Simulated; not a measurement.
**SiO2: rattled cells**

Aim: for SiO2, see what random moves of the atoms cost.

Computed with an electronic-structure code (DFT LDA, scalar-relativistic, plane waves, PAW, unless a step's input says otherwise).

1 further run of the same task is left out (set aside as unsound or not needed).

## Step 1: The structure to begin with

The structure is tetragonal, space group I-42d (No. 122). Conventional cell: a = 4.925 Å, b = 4.925 Å, c = 7.287 Å, α = 90.00°, β = 90.00°, γ = 90.00°. Si (site symmetry -4) has 4 O at 1.61 Å as nearest neighbours. O (site symmetry 2) is surrounded by 2 Si at 1.61 Å.

As a file:

```
CELL_PARAMETERS angstrom
-2.46250 2.46250 3.64367
2.46250 -2.46250 3.64367
2.46250 2.46250 -3.64367
ATOMIC_POSITIONS crystal
Si 0.00000 0.00000 0.00000
Si 0.75000 0.25000 0.50000
O 0.97428 0.62500 0.84928
O 0.37500 0.22428 0.34928
O 0.77572 0.12500 0.15072
O 0.87500 0.02572 0.65072
```

This cell was relaxed beforehand with the same method: volume 14.73 Å³/atom, gap on the mesh 5.76 eV.

## Step 2: Next: rattled cells

All atoms are moved at random with no net shift, in some cells together with a random strain.

## Step 3: rms move = 0.366 Å

input.yaml reads:

```yaml
crystal:
  lattice:
    - [-2.3621646258, 2.4771535176, 3.6684214629]
    - [2.4865248708, -2.3812249609, 3.6876364379]
    - [2.4258654227, 2.4449257578, -3.60359011]
  atoms:
    - { symbol: Si, position: [-0.0631705973, -0.0590503637, -0.1027242066] }
    - { symbol: Si, position: [0.7149070605, 0.1682751322, 0.4070070683] }
    - { symbol: O, position: [0.9971505951, 0.6771334845, 0.937084472] }
    - { symbol: O, position: [0.4020436688, 0.274537325, 0.4616192034] }
    - { symbol: O, position: [0.8448184456, 0.1102021, 0.1827386328] }
    - { symbol: O, position: [0.8542508272, 0.0789023221, 0.6142748301] }
basis:
  ecutwfc: 420
kpoints:
  mp_grid: { grid: [8, 8, 8] }
hamiltonian:
  xc: lda
scf:
  occupations: { method: gaussian, width: 0.05 }
output:
  forces: true
  stress: true
  eigenvalues: true
  write_density: true
  write_potential: true
  elf: true
  volumetric_format: npy
```

On the command line:

```sh
$ dft run input.yaml --threads 1 --pin off --max-ram 2560MiB --backend cpu --events-out ev --progress --plain --runs-dir out
```

Output:

```text
Warning: RAYON_NUM_THREADS=1 ignored (pool sized by the plan → 1); use --threads N
Engine: dft, x86_64-unknown-linux-gnu
Pseudopotentials: kind: paw
Pseudopotential: Si, paw, valence charge 4, recommended cutoff 420 eV (normal), Si.paw
Pseudopotential: O, paw, valence charge 6, recommended cutoff 420 eV (normal), O.paw
Functional definition: SPW92
  exchange = slater_x
  correlation = pw_c
Crystal: 6 atoms, lattice volume = 88.876 Å³
Basis set: ecut = 420 eV, 1755 PW (Γ)
Bands: 22, of which v1, the nominal top of the filled ones, is band 16 counted from 1 (15 counted from 0)
Symmetry: 1 space group operations
Space group: P1 (ITA 1), of the structure as read, at distance tolerance 4.5e-5 Å
k-points: 260 of 512 (time reversal used)
Non-local potential: Si, projectors of the file, l = 0: 2, l = 1: 2, l = 2: 2
Non-local potential: O, projectors of the file, l = 0: 2, l = 1: 2, l = 2: 1
PAW form: soft (Blöchl's): semilocal exchange-correlation on the pseudo side does not see the compensation charge
PAW frozen core: Si, regenerated for the run's functional, and the local potential with it (the file was generated under x = pbe(κ = 0.804, μ = 0.2195149727645171), c = pbe(β = 0.06672455060314922))
PAW frozen core: O, regenerated for the run's functional, and the local potential with it (the file was generated under x = pbe(κ = 0.804, μ = 0.2195149727645171), c = pbe(β = 0.06672455060314922))
PAW one-centre angular grid: Si, 110 points (default); XC on 64 Gauss nodes
PAW one-centre angular grid: O, 110 points (default); XC on 64 Gauss nodes
Initial density: superposition of atomic densities (neutral atoms: chi_scale 0, normalization atom), corrected by the library's trained network
Initial wavefunctions: pseudopotential atomic-orbital guess
Functional: x = slater, c = lda
SCF iter   1: F=—  HF=-3431.497291 eV  |F-HF|=—  |Δ(HF+E_count)|=         —  Δρ=1.54e-2  dr2=1.73e-1  ethr=1.77e-3  ⟨swp⟩=7.7  Hψ=36636  notcnv=0  defer=9
preconditioner: auto → none  [insulator: Δε(μ)=1.988 eV  Ē_g=14.180 eV  σ=0.050 eV  W_gap=1.00  n_scr=14 (ndim 8)  ℏωp=22.3 eV  f_vac=0.211  D(μ)=0.00/eV (n_scr^D=0)  ε∞_Penn≈3.5]
SCF iter   2: F=—  HF=-3431.470648 eV  |F-HF|=—  |Δ(HF+E_count)|=   2.66e-2  Δρ=1.00e-2  dr2=7.46e-2  ethr=5.41e-4  ⟨swp⟩=3.0  Hψ=13414  notcnv=0  defer=400
SCF iter   3: F=—  HF=-3431.453534 eV  |F-HF|=—  |Δ(HF+E_count)|=   1.71e-2  Δρ=3.29e-3  dr2=5.74e-3  ethr=2.33e-4  ⟨swp⟩=2.3  Hψ=8929  notcnv=0  defer=400
SCF iter   4: F=—  HF=-3431.453110 eV  |F-HF|=—  |Δ(HF+E_count)|=   4.24e-4  Δρ=1.82e-3  dr2=2.31e-3  ethr=1.79e-5  ⟨swp⟩=2.0  Hψ=9255  notcnv=0  defer=400
SCF iter   5: F=—  HF=-3431.452746 eV  |F-HF|=—  |Δ(HF+E_count)|=   3.64e-4  Δρ=5.36e-4  dr2=1.84e-4  ethr=7.22e-6  ⟨swp⟩=2.8  Hψ=10319  notcnv=0  defer=399
SCF iter   6: F=—  HF=-3431.452731 eV  |F-HF|=—  |Δ(HF+E_count)|=   1.55e-5  Δρ=1.83e-4  dr2=1.65e-5  ethr=5.74e-7  ⟨swp⟩=2.0  Hψ=6919  notcnv=0  defer=399
SCF iter   7: F=—  HF=-3431.452733 eV  |F-HF|=—  |Δ(HF+E_count)|=   2.52e-6  Δρ=6.08e-5  dr2=1.37e-6  ethr=5.15e-8  ⟨swp⟩=2.2  Hψ=7766  notcnv=0  defer=399
SCF iter   8: F=—  HF=-3431.452734 eV  |F-HF|=—  |Δ(HF+E_count)|=   5.41e-7  Δρ=2.23e-5  dr2=1.88e-7  ethr=4.28e-9  ⟨swp⟩=2.4  Hψ=8489  notcnv=0  defer=399
SCF iter   9: F=-3431.452734 eV  HF=-3431.452734 eV  |F-HF|=6.32e-10  |Δ(HF+E_count)|=   4.92e-8  Δρ=5.57e-6  dr2=1.24e-8  ethr=3.13e-10  ⟨swp⟩=15.0  Hψ=42396  notcnv=0
SCF 1 converged in 9 iterations: F = -3431.452734 eV  dr2 = 1.24e-8
SCF converged after 9 iterations
Free energy (F): -3431.452734 eV
Harris-Foulkes:  -3431.452734 eV  (|F-HF|=6.32e-10)
Internal energy: -3431.452734 eV  (E = F + TS)
E sigma→0 (E₀):  -3431.452734 eV
Fermi energy:    3.395705 eV
--- Per-component energies (eV) ---
  E_band       = -186.587363
  E_kinetic    = 810.262527
  E_local      = -2392.603893  (includes V_loc(G=0)·N_el)
  E_nonlocal   = 265.116196
  E_hartree    = 882.000246
  E_xc         = -403.273157
  E_vxc        = -471.538986  (∫ρ·V_xc dr)
  E_paw        = -1568.914589  (= ΣΔE_a)
  E_vpaw       = -161.833666  (= ΣTr[D̂ρ^β])
  E_aug_tail   = 0.010447  (compensation charges beyond the density's cutoff)
  E_ewald      = -1024.606858
  E_core_change = 0.556347  (= ΣΔE_core)
  E_smearing   = -0.000000  (= −TS)
  E_closure    = -0.000000  (closes the sum)
  Σ components = -3431.452734   (vs F -3431.452734, Δ=0.00e0)
--- Forces (eV/Å), atoms counted from 1 ---
  atom   1  Si     3.41958588    -1.51838554     7.89012596
  atom   2  Si    10.97635441   -38.40015042    15.01650972
  atom   3  O     -8.11672302     3.07328084    -3.73911702
  atom   4  O     -4.28366629    -1.72401576     2.81954109
  atom   5  O      1.10136055    -4.56298733     2.69720697
  atom   6  O     -3.09685201    43.13221417   -24.68425953
  max |Σ_I F_I| component: 5.95e-5 eV/Å
--- Stress (GPa, compression-positive) ---
       16.698008     -17.139982      -0.177777
      -17.139987      75.181080     -46.682141
       -0.177776     -46.682145      31.795357
  P = ⅓ Tr σ = 41.2248 GPa (412.248 kbar)
--- Band table (eV; the first three rows and the last of 260) ---
  k-point 0: bands = ["-19.7998", "-17.9368", "-15.5948", "-13.5870", "-8.7838", "-5.7818", "-4.6226", "-4.4434", "-2.5566", "-1.7590", "-1.4019", "-0.9753", "0.0832", "0.9461", "1.4408", "2.3179", "4.4531", "6.8052", "8.4174", "9.1502", "10.2517", "11.1291"]
  k-point 1: bands = ["-19.7628", "-17.9913", "-15.5995", "-13.6064", "-8.6477", "-5.8694", "-4.5609", "-4.4081", "-2.5941", "-1.8613", "-1.3701", "-0.9783", "0.0934", "0.8724", "1.3644", "2.1881", "4.7636", "6.8868", "8.4011", "9.1432", "10.1404", "11.2626"]
  k-point 2: bands = ["-19.6636", "-18.1319", "-15.6108", "-13.6514", "-8.2712", "-6.1338", "-4.4100", "-4.3104", "-2.6944", "-2.0946", "-1.3122", "-0.9700", "0.1121", "0.7273", "1.1583", "1.9497", "5.4699", "7.0414", "8.3693", "9.1591", "10.0662", "11.2195"]
  k-point 259: bands = ["-19.4903", "-18.3765", "-15.5834", "-13.7345", "-7.2542", "-7.0625", "-4.3199", "-3.8468", "-2.8527", "-2.4178", "-1.5209", "-0.8245", "0.0366", "0.7391", "1.0228", "1.7552", "6.1934", "6.6791", "8.3266", "8.8567", "10.2710", "11.0745"]
```

Run time: 34 s. Hardware: 1 thread of Intel Xeon 6975P-C (Granite Rapids), shared host; peak memory 0.65 GiB.

Density in a lattice plane of the grid's cell (edges 5.04 and 4.98 Å, at 0.845 of the third edge), which holds O.

Values in e/Å³, 12 rows by 12 columns:
```
0.40 0.31 0.17 0.09 0.05 0.05 0.14 0.52 1.04 0.91 0.54 0.35
0.28 0.42 0.41 0.27 0.13 0.13 0.40 1.22 1.56 0.98 0.38 0.14
0.74 1.55 1.85 0.82 0.27 0.25 0.59 1.02 0.88 0.56 0.25 0.31
2.29 5.81 4.93 1.24 0.33 0.30 0.41 0.42 0.35 0.27 0.26 0.62
4.98 7.92 3.72 0.67 0.25 0.22 0.19 0.15 0.13 0.13 0.26 1.03
3.68 3.28 0.89 0.26 0.23 0.15 0.08 0.06 0.05 0.08 0.25 1.13
0.92 0.68 0.54 0.58 0.32 0.11 0.04 0.02 0.02 0.05 0.18 0.54
0.37 1.06 2.09 1.38 0.39 0.08 0.02 0.01 0.01 0.03 0.08 0.19
0.94 4.53 5.71 2.00 0.31 0.05 0.01 0.01 0.01 0.02 0.05 0.17
2.90 7.46 5.30 1.00 0.14 0.02 0.01 0.01 0.02 0.03 0.08 0.41
3.10 4.13 1.46 0.27 0.05 0.01 0.01 0.03 0.06 0.11 0.18 0.70
1.34 0.97 0.32 0.08 0.03 0.02 0.04 0.12 0.29 0.39 0.38 0.70
```
Columns run along the first of these edges and rows up along the second, over one cell in 12 and 12 even steps from the bottom left corner. Atoms in the plane (fractional): O at (0.11, 0.18), O at (0.08, 0.61).

ELF in the same plane.

Values, 12 rows by 12 columns:
```
0.35 0.24 0.14 0.12 0.05 0.03 0.33 0.74 0.81 0.75 0.37 0.18
0.18 0.51 0.60 0.52 0.15 0.08 0.61 0.80 0.80 0.79 0.33 0.08
0.80 0.82 0.80 0.75 0.23 0.22 0.69 0.74 0.75 0.70 0.21 0.31
0.82 0.51 0.75 0.79 0.24 0.38 0.59 0.59 0.65 0.49 0.31 0.75
0.62 0.39 0.82 0.47 0.20 0.35 0.35 0.38 0.40 0.25 0.46 0.78
0.79 0.82 0.44 0.09 0.20 0.19 0.12 0.14 0.12 0.16 0.53 0.79
0.68 0.31 0.29 0.55 0.47 0.17 0.04 0.03 0.03 0.17 0.52 0.72
0.21 0.63 0.82 0.83 0.67 0.26 0.03 0.01 0.02 0.10 0.22 0.22
0.74 0.74 0.61 0.83 0.68 0.25 0.01 0.00 0.00 0.01 0.03 0.20
0.81 0.32 0.62 0.80 0.50 0.08 0.00 0.01 0.02 0.02 0.05 0.52
0.81 0.77 0.81 0.57 0.13 0.01 0.01 0.10 0.25 0.16 0.08 0.54
0.84 0.82 0.49 0.10 0.02 0.01 0.08 0.47 0.66 0.52 0.20 0.45
```
Columns run along the first of these edges and rows up along the second, over one cell in 12 and 12 even steps from the bottom left corner. Atoms in the plane (fractional): O at (0.11, 0.18), O at (0.08, 0.61).

Both are smooth fields of the valence electrons: close to the nuclei they are not physical.

Maxima of ELF outside the ion cores: 0.88 beside O, off the lines to its neighbours, 0.7 Å from O; 0.87 on the O–Si line, 0.8 Å from O; 0.86 in the shell around O, 0.6 Å from O.

## Step 4: rms move = 0.262 Å

input.yaml reads:

```yaml
crystal:
  lattice:
    - [-2.4636144325, 2.4791112393, 3.5815545962]
    - [2.5547177882, -2.5592127938, 3.697259933]
    - [2.3875257795, 2.4831241408, -3.6356895935]
  atoms:
    - { symbol: Si, position: [0.0057182488, 0.0178127965, 0.0055821298] }
    - { symbol: Si, position: [0.737679106, 0.2679547441, 0.5021314423] }
    - { symbol: O, position: [0.9508636794, 0.5520200538, 0.8031219209] }
    - { symbol: O, position: [0.3458162267, 0.1889478271, 0.295176275] }
    - { symbol: O, position: [0.858541689, 0.1261510315, 0.1915870228] }
    - { symbol: O, position: [0.85138105, 0.0971135471, 0.7024012092] }
basis:
  ecutwfc: 420
kpoints:
  mp_grid: { grid: [8, 8, 8] }
hamiltonian:
  xc: lda
scf:
  occupations: { method: gaussian, width: 0.05 }
output:
  forces: true
  stress: true
  eigenvalues: true
```

On the command line:

```sh
$ dft run input.yaml --threads 1 --pin off --max-ram 2560MiB --backend cpu --events-out ev --progress --plain --runs-dir out
```

Output (excerpt; [...] marks lines left out):

```text
Warning: RAYON_NUM_THREADS=1 ignored (pool sized by the plan → 1); use --threads N
[...]
[... 4 set-up lines as earlier in the session ...]
[...]
Crystal: 6 atoms, lattice volume = 89.210 Å³
Basis set: ecut = 420 eV, 1759 PW (Γ)
Bands: 22, of which v1, the nominal top of the filled ones, is band 16 counted from 1 (15 counted from 0)
[... 2 set-up lines as earlier in the session ...]
k-points: 260 of 512 (time reversal used)
[...]
SCF iter   1: F=—  HF=-3437.564571 eV  |F-HF|=—  |Δ(HF+E_count)|=         —  Δρ=1.24e-2  dr2=1.13e-1  ethr=1.77e-3  ⟨swp⟩=7.2  Hψ=36429  notcnv=0  defer=18
[...]
SCF iter   8: F=-3437.533570 eV  HF=-3437.533570 eV  |F-HF|=2.72e-9  |Δ(HF+E_count)|=   6.08e-9  Δρ=4.45e-6  dr2=8.42e-9  ethr=3.13e-10  ⟨swp⟩=8.1  Hψ=23545  notcnv=0
[...]
SCF converged after 8 iterations
Free energy (F): -3437.533570 eV
[...]
E sigma→0 (E₀):  -3437.533570 eV
Fermi energy:    3.440264 eV
[...]
--- Forces (eV/Å), atoms counted from 1 ---
  atom   1  Si   -14.43529513    -6.22728780     1.28120411
  atom   2  Si   -20.03005763    -9.69143874   -12.46193391
  atom   3  O     23.22010422     8.03683219    18.78461415
  atom   4  O      0.56759739     9.65835573     7.93354888
  atom   5  O     13.99235549    -3.14921581   -12.90253692
  atom   6  O     -3.31469000     1.37272626    -2.63495425
[...]
--- Stress (GPa, compression-positive) ---
       51.122090      20.298665       9.186352
       20.298670      34.376404      29.759491
        9.186354      29.759492      45.814672
  P = ⅓ Tr σ = 43.7711 GPa (437.711 kbar)
--- Band table (eV; the first three rows and the last of 260) ---
[... band rows left out ...]
[...]
```

Wall time 23 s (1 thread of Intel Xeon 6975P-C (Granite Rapids), shared host); peak memory 0.66 GiB.

## Step 5: At rms move = 0.241 Å

input.yaml reads:

```yaml
crystal:
  lattice:
    - [-2.4727683067, 2.2903367344, 3.559931373]
    - [2.4195013746, -2.4581775202, 3.6373637686]
    - [2.5131791507, 2.4985883642, -3.6733631352]
  atoms:
    - { symbol: Si, position: [-0.0143005061, 0.0223797799, 0.0351387501] }
    - { symbol: Si, position: [0.7212644663, 0.186733422, 0.5022625259] }
    - { symbol: O, position: [0.9689137264, 0.6572519444, 0.8304452053] }
    - { symbol: O, position: [0.4077933238, 0.2290515229, 0.3567100522] }
    - { symbol: O, position: [0.7838098976, 0.1003034093, 0.0902731849] }
    - { symbol: O, position: [0.882519092, 0.0542799215, 0.6851702816] }
basis:
  ecutwfc: 420
kpoints:
  mp_grid: { grid: [8, 8, 8] }
hamiltonian:
  xc: lda
scf:
  occupations: { method: gaussian, width: 0.05 }
output:
  forces: true
  stress: true
  eigenvalues: true
```

On the command line:

```sh
$ dft run input.yaml --threads 1 --pin off --max-ram 2560MiB --backend cpu --events-out ev --progress --plain --runs-dir out
```

Output (excerpt; [...] marks lines left out):

```text
[...]
SCF converged after 8 iterations
Free energy (F): -3430.347815 eV
[...]
E sigma→0 (E₀):  -3430.347815 eV
Fermi energy:    3.892840 eV
[...]
--- Forces (eV/Å), atoms counted from 1 ---
  atom   1  Si   -40.77846055    24.01167122    31.07603302
  atom   2  Si     1.13718247    -6.22965884    19.97562084
  atom   3  O     -4.91516707     1.87730015    -3.30809765
  atom   4  O      5.46419627   -14.22750687    -6.48604362
  atom   5  O     43.81682000   -22.58144719   -33.66442171
  atom   6  O     -4.72475219    17.14968574    -7.59285619
[...]
--- Stress (GPa, compression-positive) ---
       68.065981     -66.288712     -50.011717
      -66.288715      97.314155      20.843183
      -50.011717      20.843181      47.248929
  P = ⅓ Tr σ = 70.8764 GPa (708.764 kbar)
--- Band table (eV; the first three rows and the last of 260) ---
  k-point 0: bands = ["-19.3000", "-17.3953", "-17.1359", "-14.2861", "-8.0125", "-5.3742", "-4.2689", "-4.1372", "-2.4824", "-2.0409", "-1.8542", "-1.3447", "-0.5981", "-0.2725", "1.5709", "1.9033", "5.8429", "9.0004", "9.6189", "11.1699", "12.3698"]
[...]
```

Run time: 23 s. Hardware: 1 thread of Intel Xeon 6975P-C (Granite Rapids), shared host; peak memory 0.65 GiB.

## Step 6: At rms move = 0.055 Å

input.yaml reads:

```yaml
crystal:
  lattice:
    - [-2.5359631489, 2.334408431, 3.5975774117]
    - [2.4576738993, -2.3860959781, 3.5795991952]
    - [2.5435334695, 2.3936662988, -3.6325093832]
  atoms:
    - { symbol: Si, position: [0.0133773388, 0.0113194203, 0.0080643328] }
    - { symbol: Si, position: [0.7504456674, 0.2607401386, 0.4955625974] }
    - { symbol: O, position: [0.9705240415, 0.6259954301, 0.8549076309] }
    - { symbol: O, position: [0.3748464115, 0.2189625111, 0.3479637233] }
    - { symbol: O, position: [0.7612392609, 0.1125178409, 0.1414068453] }
    - { symbol: O, position: [0.8795672799, 0.020464659, 0.6520948703] }
basis:
  ecutwfc: 420
kpoints:
  mp_grid: { grid: [8, 8, 8] }
hamiltonian:
  xc: lda
scf:
  occupations: { method: gaussian, width: 0.05 }
output:
  forces: true
  stress: true
  eigenvalues: true
```

On the command line:

```sh
$ dft run input.yaml --threads 1 --pin off --max-ram 2560MiB --backend cpu --events-out ev --progress --plain --runs-dir out
```

Output (excerpt; [...] marks lines left out):

```text
Warning: RAYON_NUM_THREADS=1 ignored (pool sized by the plan → 1); use --threads N
[...]
[... 4 set-up lines as earlier in the session ...]
[...]
Crystal: 6 atoms, lattice volume = 84.842 Å³
Basis set: ecut = 420 eV, 1657 PW (Γ)
Bands: 22, of which v1, the nominal top of the filled ones, is band 16 counted from 1 (15 counted from 0)
[... 1 set-up line as earlier in the session ...]
Space group: P1 (ITA 1), of the structure as read, at distance tolerance 4.4e-5 Å
k-points: 260 of 512 (time reversal used)
[...]
SCF iter   1: F=—  HF=-3444.804697 eV  |F-HF|=—  |Δ(HF+E_count)|=         —  Δρ=1.16e-2  dr2=1.00e-1  ethr=1.77e-3  ⟨swp⟩=6.9  Hψ=34574  notcnv=0  defer=36
[...]
SCF iter   7: F=-3444.775938 eV  HF=-3444.775938 eV  |F-HF|=8.19e-8  |Δ(HF+E_count)|=   2.64e-8  Δρ=1.20e-5  dr2=9.48e-8  ethr=3.13e-10  ⟨swp⟩=9.2  Hψ=27660  notcnv=0
[...]
SCF converged after 7 iterations
Free energy (F): -3444.775938 eV
[...]
E sigma→0 (E₀):  -3444.775938 eV
Fermi energy:    3.841931 eV
[...]
--- Forces (eV/Å), atoms counted from 1 ---
  atom   1  Si    -0.47438297    -3.39423443    -5.24885721
  atom   2  Si    -1.59360462     2.42939227    -0.42807188
  atom   3  O      0.96780550     0.45138084     1.03123260
  atom   4  O      2.19310946     2.38484434     1.61851988
  atom   5  O     -1.06154280     0.17455219     1.48705721
  atom   6  O     -0.03141063    -2.04594790     1.54009918
[...]
--- Stress (GPa, compression-positive) ---
        0.662250       6.453258       3.433369
        6.453258      16.758720       8.302741
        3.433369       8.302741       7.681933
  P = ⅓ Tr σ = 8.3676 GPa (83.676 kbar)
--- Band table (eV; the first three rows and the last of 260) ---
[... band rows left out ...]
[...]
```

It took 21 s on 1 thread of Intel Xeon 6975P-C (Granite Rapids), shared host; peak memory 0.65 GiB.

## Step 7: All points together

All points in order; energies are free energies above the reference cell:

| rms move (Å) | ΔE (meV/atom) | largest force (eV/Å) | shortest distance (Å) | pressure (GPa) | gap on the mesh (eV) |
| --- | --- | --- | --- | --- | --- |
| 0.000 | 0.0 | 0.00 | 1.61 | 0.0 | 5.76 |
| 0.055 | 99.6 | 6.27 | 1.49 | 8.4 | 5.78 |
| 0.241 | 2504.3 | 59.69 | 1.16 | 70.9 | 3.90 |
| 0.262 | 1306.7 | 30.93 | 1.29 | 43.8 | 4.88 |
| 0.366 | 2320.2 | 49.79 | 1.21 | 41.2 | 2.12 |

## Step 8: Results

| quantity | value |
| --- | --- |
| costliest cell | 2504.3 meV/atom at an rms move of 0.241 Å |

**Reading.** The cost runs from 99.6 to 2504.3 meV/atom. Energy over the square of the rms move lies between 17.3 and 43.2 eV/Å² per atom; a harmonic solid under isotropic random moves would keep it roughly constant, while strain and close contacts change it. The gap on the mesh stays between 2.12 and 5.78 eV. Where forces pass 15 eV/Å atoms stand far too close, the PAW spheres overlap strongly and those numbers are rough.
